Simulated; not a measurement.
A sound run on EuMg (Pm-3m), volume scaled by 1.18, no spin polarisation (DFT, PBE, PAW with the program's default frozen-core files, scalar-relativistic):

```yaml
crystal:
  lattice:
    - [4.2705644498, 0.0, 0.0]
    - [0.0, 4.2705644498, 0.0]
    - [0.0, 0.0, 4.2705644498]
  atoms:
    - { symbol: Eu, position: [0.5, 0.5, 0.5] }
    - { symbol: Mg, position: [0.0, 0.0, 0.0] }
kpoints:
  mp_grid: { grid: [8, 8, 8] }
scf:
  occupations: { method: fermi_dirac, width: 0.05 }
hamiltonian:
  xc: pbe
  pseudopotentials: { kind: paw }
output:
  forces: true
  stress: true
  eigenvalues: true
  write_density: true
  write_potential: true
  elf: true
  volumetric_format: npy
```

It converged in 21 iterations. The run has no spin polarisation. Pressure -4.73 GPa.

The input is then changed, output keys apart:

```diff
-  occupations: { method: fermi_dirac, width: 0.05 }
+  occupations: { method: methfessel_paxton, width: 0.005 }
-  pseudopotentials: { kind: paw }
+  pseudopotentials: { kind: nc }
```

What happens?

The program refused the input.
```
Error: no pseudopotential record for Eu at <dir> Nothing was run.
  By this build's list the table `kind: nc`, `accuracy: standard` of `hamiltonian.pseudopotentials` has no Eu in this build's library.
Fix: take Eu from another table that serves this run, or name a record of your own for Eu alone.
  `kind`, and `accuracy` or `source` (`level` with this project's own files alone, `core` of norm-conserving files with no table named), under `hamiltonian.pseudopotentials` apply to every element of the deck. For PBE this build's library has files of Eu, which may not all serve this run, under
    kind: nc       accuracy: lanthanide_3plus (`lanthanide_3plus` for 3+ ions alone)
    kind: paw      source: dft or jth, or accuracy: standard or stringent (the limits of `source: dft`: that key's Limitations)
  To change Eu alone, name a record of the deck's `kind` under `hamiltonian.pseudopotentials.paw`, as `Eu: <path>` (`python -m dft.pseudopotential add <file.upf> <file.paw>` makes one from a UPF file).
  `python` is the interpreter of the environment that holds the engine's wheel, or a checkout's `.venv/bin/python`.
```
